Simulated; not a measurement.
# ZrPt: a sweep of the k mesh

Aim: hold ZrPt and all else fixed and vary the k mesh, to see how far energy and properties move.

Computed with an electronic-structure code (DFT PBE, with the methods named in each step, unless a step's input says otherwise).

## Step 1: The system as given

It takes space group Pm-3m (No. 221, cubic). The conventional cell has a = 3.310 Å, b = 3.310 Å, c = 3.310 Å, α = 90.00°, β = 90.00°, γ = 90.00°. Around Zr (site symmetry m-3m) lie 8 Pt at 2.87 Å. Pt (site symmetry m-3m) has 8 Zr at 2.87 Å as nearest neighbours.

Coordinates:

```cif
data_structure
_symmetry_space_group_name_H-M 'Pm-3m'
_symmetry_Int_Tables_number 221
_cell_length_a 3.3100
_cell_length_b 3.3100
_cell_length_c 3.3100
_cell_angle_alpha 90.000
_cell_angle_beta 90.000
_cell_angle_gamma 90.000
_cell_volume 36.26
loop_
_atom_site_label
_atom_site_type_symbol
_atom_site_symmetry_multiplicity
_atom_site_Wyckoff_symbol
_atom_site_fract_x
_atom_site_fract_y
_atom_site_fract_z
_atom_site_occupancy
Zr1 Zr 1 b 0.50000 0.50000 0.50000 1
Pt1 Pt 1 a 0.00000 0.00000 0.00000 1
```

The file gives the conventional cell by its symmetry; the runs use the cell typed in the input.

The geometry is a database entry used as it stands. It may stem from high pressure or temperature, or be incomplete, so it serves as a test cell.

Atoms are numbered in the order of the input: Zr1, Pt2.

## Step 2: With k mesh [3, 3, 3]

Input file input.yaml:

```yaml
crystal:
  lattice:
    - [3.31, 0.0, 0.0]
    - [0.0, 3.31, 0.0]
    - [0.0, 0.0, 3.31]
  atoms:
    - { symbol: Zr, position: [0.5, 0.5, 0.5] }
    - { symbol: Pt, position: [0.0, 0.0, 0.0] }
kpoints:
  mp_grid: { grid: [3, 3, 3] }
scf:
  occupations: { method: fermi_dirac, width: 0.08 }
hamiltonian:
  xc: pbe
  pseudopotentials: { kind: all_electron, lapw: { basis_error: 0.00025 } }
output:
  forces: true
  stress: true
  eigenvalues: true
```

Run with:

```bash
$ dft run input.yaml --threads 1 --pin off --max-ram 2048MiB --backend cpu --events-out ev --progress --plain --runs-dir out
```

Log, shortened:

```text
LAPW: plane waves up to 8.325 Å⁻¹, error target 2.5e-4 eV per atom; small_component_spin mean_spin; Zr in spheres of 1.379 Å, 30 of its electrons in bands, Dirac shells []; Pt in spheres of 1.488 Å, 42 of its electrons in bands, Dirac shells []
[...]
Pseudopotentials: kind: all_electron
Pseudopotential: Zr, LAPW, valence charge 30, Koelling and Harmon's equation, gaussian nucleus
Pseudopotential: Pt, LAPW, valence charge 42, Koelling and Harmon's equation, gaussian nucleus
Functional definition: PBE
[...]
Crystal: 2 atoms, lattice volume = 36.265 Å³
Basis set: ecut = 264.02905634465355 eV, 365 PW (Γ), exchange–correlation at level 2
Bands: 44, of which v1, the nominal top of the filled ones, is band 36 counted from 1 (35 counted from 0)
Symmetry: 48 space group operations
Space group: Pm-3m (ITA 221), of the structure as read, at distance tolerance 3.3e-5 Å
k-points: 4 of 27
[...]
SCF iter   1: F=—  HF=-598887.003081 eV  |F-HF|=—  |Δ(HF+E_count)|=         —  Δρ=3.91e-2  dr2=7.00e-1  ethr=9.72e-4  ⟨swp⟩=2.2  Hψ=1065  notcnv=0
[...]
the basis was enlarged: its passes take 550.8 KiB over the memory plan, 1 of 1 planned eigensolver slots
[...]
SCF iter  11: F=-598886.093791 eV  HF=-598886.093792 eV  |F-HF|=2.90e-8  |Δ(HF+E_count)|=   1.89e-8  Δρ=6.87e-6  dr2=1.45e-8  ethr=2.91e-10  ⟨swp⟩=2.2  Hψ=518  notcnv=0
[...]
SCF converged after 11 iterations
Free energy (F): -598886.093791 eV
[...]
E sigma→0 (E₀):  -598886.042517 eV
Entropy (-TS):   -0.102549 eV (-51.275 meV/atom)
Fermi energy:    22.679281 eV
[...]
--- Forces (eV/Å), atoms counted from 1 ---
  atom   1  Zr    -0.00000000    -0.00000000    -0.00000000
  atom   2  Pt    -0.00000000     0.00000000    -0.00000000
[...]
--- Stress (GPa, compression-positive) ---
        5.899188       0.000000       0.000000
        0.000000       5.899188       0.000000
        0.000000       0.000000       5.899188
  P = ⅓ Tr σ = 5.8992 GPa (58.992 kbar)
--- Band table (eV) ---
[...]
```

Wall time 6.2 s (1 thread, shared host).

In short: pressure 5.90 GPa; no gap.

## Step 3: With k mesh [3, 3, 3], PAW files

input.yaml: that of step 2 with these lines changed.

```diff
@@ -14,3 +14,3 @@
   xc: pbe
-  pseudopotentials: { kind: all_electron, lapw: { basis_error: 0.00025 } }
+  pseudopotentials: { kind: paw }
 output:
@@ -19 +19,2 @@
   eigenvalues: true
+  efg: { contact_densities: true }
```

Run with:

```bash
$ dft run input.yaml --threads 1 --pin off --max-ram 2048MiB --backend cpu --events-out ev --progress --plain --runs-dir out
```

Log, shortened:

```text
Zr, Pt: output.efg is read without spin–orbit coupling, which moves field gradients at and beside such atoms by some per cent and up to a factor of two; PAW files take it under magnetization.noncollinear and magnetization.spin_orbit
[...]
Pseudopotentials: kind: paw
Pseudopotential: Zr, paw, valence charge 12, recommended cutoff 420 eV (normal)
Pseudopotential: Pt, paw, valence charge 18, recommended cutoff 420 eV (normal)
[... 1 set-up line as earlier in the session ...]
[...]
Crystal: 2 atoms, lattice volume = 36.265 Å³
Basis set: ecut = 420 eV, 739 PW (Γ), exchange–correlation on 48×48×48 points (8 copies of the dense FFT grid, shifted against one another)
Bands: 19, of which v1, the nominal top of the filled ones, is band 15 counted from 1 (14 counted from 0)
[... 2 set-up lines as earlier in the session ...]
k-points: 4 of 27
[...]
  atom   1  Zr     0.00000000     0.00000000    -0.00000000
  atom   2  Pt    -0.00000000     0.00000000    -0.00000000
[...]
--- Stress (GPa, compression-positive) ---
        5.895891       0.000000       0.000000
       -0.000000       5.895891       0.000000
        0.000000       0.000000       5.895891
  P = ⅓ Tr σ = 5.8959 GPa (58.959 kbar)
--- PAW observables at the nuclei: V_zz in 10²¹ V/m², potentials from the cell's mean, atoms counted from 1 ---
  atom   1  Zr V_zz =    +0.000000   η = 0.0000   by run symmetry: forbidden
            electrostatic potential = -5934.849660 V   contact ρ = 490526.235526 e/Å³
  atom   2  Pt V_zz =    +0.000000   η = 0.0000   by run symmetry: forbidden
            electrostatic potential = -16122.570909 V   contact ρ = 12084719.086925 e/Å³
--- Band table (eV) ---
  k-point 0: bands = ["-79.6486", "-33.8632", "-33.8632", "-33.8632", "-29.8348", "-7.7107", "-7.7107", "-7.7107", "10.9262", "13.4599", "13.4599", "15.9198", "15.9198", "15.9198", "20.1901", "20.1901", "23.3997", "23.3997", "23.3997"]
[...]
```

Wall time 3.3 s (1 thread, shared host).

This run gives: pressure 5.90 GPa; no gap.

## Step 4: With k mesh [6, 6, 6]

input.yaml: that of step 3 with these lines changed.

```diff
@@ -9,3 +9,3 @@
 kpoints:
-  mp_grid: { grid: [3, 3, 3] }
+  mp_grid: { grid: [6, 6, 6] }
 scf:
@@ -14,3 +14,3 @@
   xc: pbe
-  pseudopotentials: { kind: paw }
+  pseudopotentials: { kind: all_electron, lapw: { basis_error: 0.00025 } }
 output:
@@ -19,2 +19 @@
   eigenvalues: true
-  efg: { contact_densities: true }
```

Run with:

```bash
$ dft run input.yaml --threads 1 --pin off --max-ram 2048MiB --backend cpu --events-out ev --progress --plain --runs-dir out
```

Log, shortened:

```text
LAPW: plane waves up to 8.325 Å⁻¹, error target 2.5e-4 eV per atom; small_component_spin mean_spin; Zr in spheres of 1.379 Å, 30 of its electrons in bands, Dirac shells []; Pt in spheres of 1.488 Å, 42 of its electrons in bands, Dirac shells []
[...]
[... 4 set-up lines as earlier in the session ...]
[...]
Crystal: 2 atoms, lattice volume = 36.265 Å³
Basis set: ecut = 264.02905634465355 eV, 365 PW (Γ), exchange–correlation at level 2
Bands: 44, of which v1, the nominal top of the filled ones, is band 36 counted from 1 (35 counted from 0)
[... 2 set-up lines as earlier in the session ...]
k-points: 20 of 216
[...]
SCF iter   1: F=—  HF=-598887.081730 eV  |F-HF|=—  |Δ(HF+E_count)|=         —  Δρ=3.40e-2  dr2=4.66e-1  ethr=6.46e-4  ⟨swp⟩=2.6  Hψ=5357  notcnv=0
[...]
the basis was enlarged: its passes take 536.2 KiB over the memory plan, 1 of 1 planned eigensolver slots
[...]
SCF iter  11: F=-598886.255926 eV  HF=-598886.255926 eV  |F-HF|=3.96e-9  |Δ(HF+E_count)|=   5.59e-8  Δρ=7.54e-6  dr2=2.00e-8  ethr=5.69e-10  ⟨swp⟩=2.0  Hψ=2597  notcnv=0
[...]
SCF converged after 11 iterations
Free energy (F): -598886.255926 eV
[...]
E sigma→0 (E₀):  -598886.230085 eV
Entropy (-TS):   -0.051682 eV (-25.841 meV/atom)
Fermi energy:    22.704274 eV
[...]
--- Forces (eV/Å), atoms counted from 1 ---
  atom   1  Zr    -0.00000000     0.00000000    -0.00000000
  atom   2  Pt    -0.00000000     0.00000000     0.00000000
[...]
--- Stress (GPa, compression-positive) ---
        6.961997       0.000000       0.000000
        0.000000       6.961997       0.000000
        0.000000       0.000000       6.961997
  P = ⅓ Tr σ = 6.9620 GPa (69.620 kbar)
--- Band table (eV; the first three rows and the last of 20) ---
[...]
```

It took 19 s on 1 thread, shared host.

In short: pressure 6.96 GPa; no gap.

## Step 5: With k mesh [6, 6, 6], PAW files

input.yaml: that of step 4 with these lines changed.

```diff
@@ -14,3 +14,3 @@
   xc: pbe
-  pseudopotentials: { kind: all_electron, lapw: { basis_error: 0.00025 } }
+  pseudopotentials: { kind: paw }
 output:
@@ -19 +19,2 @@
   eigenvalues: true
+  efg: { contact_densities: true }
```

Run with:

```bash
$ dft run input.yaml --threads 1 --pin off --max-ram 2048MiB --backend cpu --events-out ev --progress --plain --runs-dir out
```

Log, shortened:

```text
Zr, Pt: output.efg is read without spin–orbit coupling, which moves field gradients at and beside such atoms by some per cent and up to a factor of two; PAW files take it under magnetization.noncollinear and magnetization.spin_orbit
[...]
[... 4 set-up lines as earlier in the session ...]
[...]
Crystal: 2 atoms, lattice volume = 36.265 Å³
Basis set: ecut = 420 eV, 739 PW (Γ), exchange–correlation on 48×48×48 points (8 copies of the dense FFT grid, shifted against one another)
Bands: 19, of which v1, the nominal top of the filled ones, is band 15 counted from 1 (14 counted from 0)
[... 2 set-up lines as earlier in the session ...]
k-points: 20 of 216
[...]
  atom   1  Zr     0.00000000    -0.00000000     0.00000000
  atom   2  Pt    -0.00000000     0.00000000     0.00000000
[...]
--- Stress (GPa, compression-positive) ---
        6.961208       0.000000       0.000000
       -0.000000       6.961208      -0.000000
        0.000000      -0.000000       6.961208
  P = ⅓ Tr σ = 6.9612 GPa (69.612 kbar)
--- PAW observables at the nuclei: V_zz in 10²¹ V/m², potentials from the cell's mean, atoms counted from 1 ---
  atom   1  Zr V_zz =    +0.000000   η = 0.0000   by run symmetry: forbidden
            electrostatic potential = -5934.646388 V   contact ρ = 490531.177448 e/Å³
  atom   2  Pt V_zz =    +0.000000   η = 0.0000   by run symmetry: forbidden
            electrostatic potential = -16122.649109 V   contact ρ = 12084763.298131 e/Å³
--- Band table (eV; the first three rows and the last of 20) ---
  k-point 0: bands = ["-79.5819", "-33.7941", "-33.7941", "-33.7941", "-30.0583", "-7.9149", "-7.9149", "-7.9149", "10.9359", "13.4920", "13.4920", "15.9651", "15.9651", "15.9651", "20.1222", "20.1222", "23.2754", "23.2754", "23.2754"]
[...]
```

Wall time 4.5 s (1 thread, shared host).

This run gives: pressure 6.96 GPa; no gap.

## Step 6: With k mesh [8, 8, 8]

input.yaml: that of step 5 with these lines changed.

```diff
@@ -9,3 +9,3 @@
 kpoints:
-  mp_grid: { grid: [6, 6, 6] }
+  mp_grid: { grid: [8, 8, 8] }
 scf:
@@ -14,3 +14,3 @@
   xc: pbe
-  pseudopotentials: { kind: paw }
+  pseudopotentials: { kind: all_electron, lapw: { basis_error: 0.00025 } }
 output:
@@ -19,2 +19 @@
   eigenvalues: true
-  efg: { contact_densities: true }
```

Run with:

```bash
$ dft run input.yaml --threads 1 --pin off --max-ram 2048MiB --backend cpu --events-out ev --progress --plain --runs-dir out
```

Log, shortened:

```text
LAPW: plane waves up to 8.325 Å⁻¹, error target 2.5e-4 eV per atom; small_component_spin mean_spin; Zr in spheres of 1.379 Å, 30 of its electrons in bands, Dirac shells []; Pt in spheres of 1.488 Å, 42 of its electrons in bands, Dirac shells []
[...]
[... 4 set-up lines as earlier in the session ...]
[...]
Crystal: 2 atoms, lattice volume = 36.265 Å³
Basis set: ecut = 264.02905634465355 eV, 365 PW (Γ), exchange–correlation at level 2
Bands: 44, of which v1, the nominal top of the filled ones, is band 36 counted from 1 (35 counted from 0)
[... 2 set-up lines as earlier in the session ...]
k-points: 35 of 512
[...]
SCF iter   1: F=—  HF=-598887.053960 eV  |F-HF|=—  |Δ(HF+E_count)|=         —  Δρ=3.26e-2  dr2=3.94e-1  ethr=5.47e-4  ⟨swp⟩=2.7  Hψ=9383  notcnv=0
[...]
the basis was enlarged: its passes take 775.0 KiB over the memory plan, 1 of 1 planned eigensolver slots
[...]
SCF iter  11: F=-598886.267016 eV  HF=-598886.267016 eV  |F-HF|=6.98e-10  |Δ(HF+E_count)|=   1.36e-7  Δρ=8.42e-6  dr2=2.66e-8  ethr=1.03e-9  ⟨swp⟩=2.0  Hψ=4546  notcnv=0
[...]
SCF converged after 11 iterations
Free energy (F): -598886.267016 eV
[...]
E sigma→0 (E₀):  -598886.246387 eV
Entropy (-TS):   -0.041257 eV (-20.628 meV/atom)
Fermi energy:    22.615820 eV
[...]
--- Forces (eV/Å), atoms counted from 1 ---
  atom   1  Zr    -0.00000000     0.00000000     0.00000000
  atom   2  Pt    -0.00000000    -0.00000000     0.00000000
[...]
--- Stress (GPa, compression-positive) ---
        7.679052       0.000000       0.000000
        0.000000       7.679052       0.000000
        0.000000       0.000000       7.679052
  P = ⅓ Tr σ = 7.6791 GPa (76.791 kbar)
--- Band table (eV; the first three rows and the last of 35) ---
[...]
```

Wall time 29 s (1 thread, shared host).

Read from it: pressure 7.68 GPa; no gap.

## Step 7: With k mesh [8, 8, 8], PAW files

input.yaml: that of step 6 with these lines changed.

```diff
@@ -14,3 +14,3 @@
   xc: pbe
-  pseudopotentials: { kind: all_electron, lapw: { basis_error: 0.00025 } }
+  pseudopotentials: { kind: paw }
 output:
@@ -19 +19,6 @@
   eigenvalues: true
+  efg: { contact_densities: true }
+  write_density: true
+  write_potential: true
+  elf: true
+  volumetric_format: npy
```

Run with:

```bash
$ dft run input.yaml --threads 1 --pin off --max-ram 2048MiB --backend cpu --events-out ev --progress --plain --runs-dir out
```

Log, shortened:

```text
Zr, Pt: output.efg is read without spin–orbit coupling, which moves field gradients at and beside such atoms by some per cent and up to a factor of two; PAW files take it under magnetization.noncollinear and magnetization.spin_orbit
[...]
[... 4 set-up lines as earlier in the session ...]
[...]
Crystal: 2 atoms, lattice volume = 36.265 Å³
Basis set: ecut = 420 eV, 739 PW (Γ), exchange–correlation on 48×48×48 points (8 copies of the dense FFT grid, shifted against one another)
Bands: 19, of which v1, the nominal top of the filled ones, is band 15 counted from 1 (14 counted from 0)
[... 2 set-up lines as earlier in the session ...]
k-points: 35 of 512
[...]
  atom   1  Zr     0.00000000    -0.00000000     0.00000000
  atom   2  Pt    -0.00000000    -0.00000000    -0.00000000
[...]
--- Stress (GPa, compression-positive) ---
        7.677355       0.000000       0.000000
        0.000000       7.677355       0.000000
        0.000000      -0.000000       7.677355
  P = ⅓ Tr σ = 7.6774 GPa (76.774 kbar)
--- PAW observables at the nuclei: V_zz in 10²¹ V/m², potentials from the cell's mean, atoms counted from 1 ---
  atom   1  Zr V_zz =    +0.000000   η = 0.0000   by run symmetry: forbidden
            electrostatic potential = -5934.582224 V   contact ρ = 490532.059814 e/Å³
  atom   2  Pt V_zz =    +0.000000   η = 0.0000   by run symmetry: forbidden
            electrostatic potential = -16122.716631 V   contact ρ = 12084767.662026 e/Å³
--- Band table (eV; the first three rows and the last of 35) ---
  k-point 0: bands = ["-79.5276", "-33.7417", "-33.7417", "-33.7417", "-30.1250", "-7.9765", "-7.9765", "-7.9765", "10.9425", "13.5148", "13.5148", "15.9979", "15.9979", "15.9979", "20.1097", "20.1097", "23.2393", "23.2393", "23.2393"]
[...]
```

Run time: 5.6 s. Hardware: 1 thread, shared host.

Result: pressure 7.68 GPa; no gap.

## Step 8: With k mesh [15, 15, 15]

Input file input.yaml:

```yaml
crystal:
  lattice:
    - [3.31, 0.0, 0.0]
    - [0.0, 3.31, 0.0]
    - [0.0, 0.0, 3.31]
  atoms:
    - { symbol: Zr, position: [0.5, 0.5, 0.5] }
    - { symbol: Pt, position: [0.0, 0.0, 0.0] }
kpoints:
  mp_grid: { grid: [15, 15, 15] }
scf:
  occupations: { method: fermi_dirac, width: 0.08 }
hamiltonian:
  xc: pbe
  pseudopotentials: { kind: all_electron, lapw: { basis_error: 0.00025 } }
output:
  forces: true
  stress: true
  eigenvalues: true
```

Run with:

```bash
$ dft run input.yaml --threads 1 --pin off --max-ram 2048MiB --backend cpu --events-out ev --progress --plain --runs-dir out
```

Log, shortened:

```text
LAPW: plane waves up to 8.325 Å⁻¹, error target 2.5e-4 eV per atom; small_component_spin mean_spin; Zr in spheres of 1.379 Å, 30 of its electrons in bands, Dirac shells []; Pt in spheres of 1.488 Å, 42 of its electrons in bands, Dirac shells []
[...]
[... 4 set-up lines as earlier in the session ...]
[...]
Crystal: 2 atoms, lattice volume = 36.265 Å³
Basis set: ecut = 264.02905634465355 eV, 365 PW (Γ), exchange–correlation at level 2
Bands: 44, of which v1, the nominal top of the filled ones, is band 36 counted from 1 (35 counted from 0)
[... 2 set-up lines as earlier in the session ...]
k-points: 120 of 3375
[...]
SCF iter   1: F=—  HF=-598887.061905 eV  |F-HF|=—  |Δ(HF+E_count)|=         —  Δρ=3.26e-2  dr2=3.95e-1  ethr=5.48e-4  ⟨swp⟩=2.7  Hψ=32117  notcnv=0
[...]
the basis was enlarged: its passes take 737.0 KiB over the memory plan, 1 of 1 planned eigensolver slots
[...]
SCF iter  11: F=-598886.269117 eV  HF=-598886.269117 eV  |F-HF|=3.84e-9  |Δ(HF+E_count)|=   6.11e-8  Δρ=7.69e-6  dr2=2.18e-8  ethr=6.28e-10  ⟨swp⟩=2.0  Hψ=15588  notcnv=0
[...]
SCF converged after 11 iterations
Free energy (F): -598886.269117 eV
[...]
E sigma→0 (E₀):  -598886.247989 eV
Entropy (-TS):   -0.042256 eV (-21.128 meV/atom)
Fermi energy:    22.682934 eV
[...]
--- Forces (eV/Å), atoms counted from 1 ---
  atom   1  Zr    -0.00000000    -0.00000000     0.00000000
  atom   2  Pt    -0.00000000     0.00000000    -0.00000000
[...]
--- Stress (GPa, compression-positive) ---
        7.365650       0.000000       0.000000
        0.000000       7.365650       0.000000
        0.000000       0.000000       7.365650
  P = ⅓ Tr σ = 7.3657 GPa (73.657 kbar)
--- Band table (eV; the first three rows and the last of 120) ---
[...]
```

It took 90 s on 1 thread, shared host.

Read from it: pressure 7.37 GPa; no gap.

## Step 9: With k mesh [15, 15, 15], PAW files

input.yaml: that of step 8 with these lines changed.

```diff
@@ -14,3 +14,3 @@
   xc: pbe
-  pseudopotentials: { kind: all_electron, lapw: { basis_error: 0.00025 } }
+  pseudopotentials: { kind: paw }
 output:
@@ -19 +19,2 @@
   eigenvalues: true
+  efg: { contact_densities: true }
```

Run with:

```bash
$ dft run input.yaml --threads 1 --pin off --max-ram 2048MiB --backend cpu --events-out ev --progress --plain --runs-dir out
```

Log, shortened:

```text
Zr, Pt: output.efg is read without spin–orbit coupling, which moves field gradients at and beside such atoms by some per cent and up to a factor of two; PAW files take it under magnetization.noncollinear and magnetization.spin_orbit
[...]
[... 4 set-up lines as earlier in the session ...]
[...]
Crystal: 2 atoms, lattice volume = 36.265 Å³
Basis set: ecut = 420 eV, 739 PW (Γ), exchange–correlation on 48×48×48 points (8 copies of the dense FFT grid, shifted against one another)
Bands: 19, of which v1, the nominal top of the filled ones, is band 15 counted from 1 (14 counted from 0)
[... 2 set-up lines as earlier in the session ...]
k-points: 120 of 3375
[...]
  atom   1  Zr     0.00000000    -0.00000000     0.00000000
  atom   2  Pt    -0.00000000     0.00000000    -0.00000000
[...]
--- Stress (GPa, compression-positive) ---
        7.364143       0.000000       0.000000
        0.000000       7.364143      -0.000000
        0.000000       0.000000       7.364143
  P = ⅓ Tr σ = 7.3641 GPa (73.641 kbar)
--- PAW observables at the nuclei: V_zz in 10²¹ V/m², potentials from the cell's mean, atoms counted from 1 ---
  atom   1  Zr V_zz =    -0.000000   η = 0.0000   by run symmetry: forbidden
            electrostatic potential = -5934.603070 V   contact ρ = 490531.605445 e/Å³
  atom   2  Pt V_zz =    +0.000000   η = 0.0000   by run symmetry: forbidden
            electrostatic potential = -16122.698056 V   contact ρ = 12084764.455690 e/Å³
--- Band table (eV; the first three rows and the last of 120) ---
  k-point 0: bands = ["-79.5413", "-33.7553", "-33.7553", "-33.7553", "-30.1019", "-7.9552", "-7.9552", "-7.9552", "10.9403", "13.5082", "13.5082", "15.9889", "15.9889", "15.9889", "20.1146", "20.1146", "23.2523", "23.2523", "23.2523"]
[...]
```

It took 7 s on 1 thread, shared host.

Result: pressure 7.36 GPa; no gap.

## Step 10: The sweep in one table

```
        k mesh  energy from the last row of the method (meV/atom)  pressure (GPa)  SCF cycles, all passes   time
   3×3×3, LAPW                                             102.74            5.90                      11  6.2 s
    3×3×3, PAW                                             102.57            5.90                       6  3.3 s
   6×6×6, LAPW                                               8.95            6.96                      11   19 s
    6×6×6, PAW                                               8.96            6.96                       6  4.5 s
   8×8×8, LAPW                                               0.80            7.68                      11   29 s
    8×8×8, PAW                                               0.81            7.68                       6  5.6 s
15×15×15, LAPW                                               0.00            7.37                      11   90 s
 15×15×15, PAW                                               0.00            7.36                       6    7 s
```

Energies are those extrapolated to zero smearing.

## Step 11: Outcome

| quantity | value |
| --- | --- |
| energy error of the loosest run (LAPW) | 102.7 meV/atom |
| within 1 meV/atom from | k mesh 8×8×8 |
| pressure, lowest to highest (LAPW) | 5.90 to 7.68 GPa |

In words: At the loosest setting in the table the energy misses the tightest run by 102.7 meV/atom; from k mesh 8×8×8 on, all lie within 1 meV/atom of it. Without a gap the Fermi surface must be resolved, so the energy converges slowly and unevenly with the mesh. The pressure spans 1.78 GPa (LAPW). The tightest run took 90 s against 6.2 s for the loosest. Spin-orbit coupling is left out, though the cell holds Pt; in elements this heavy it can shift bands and gaps by tenths of an eV.
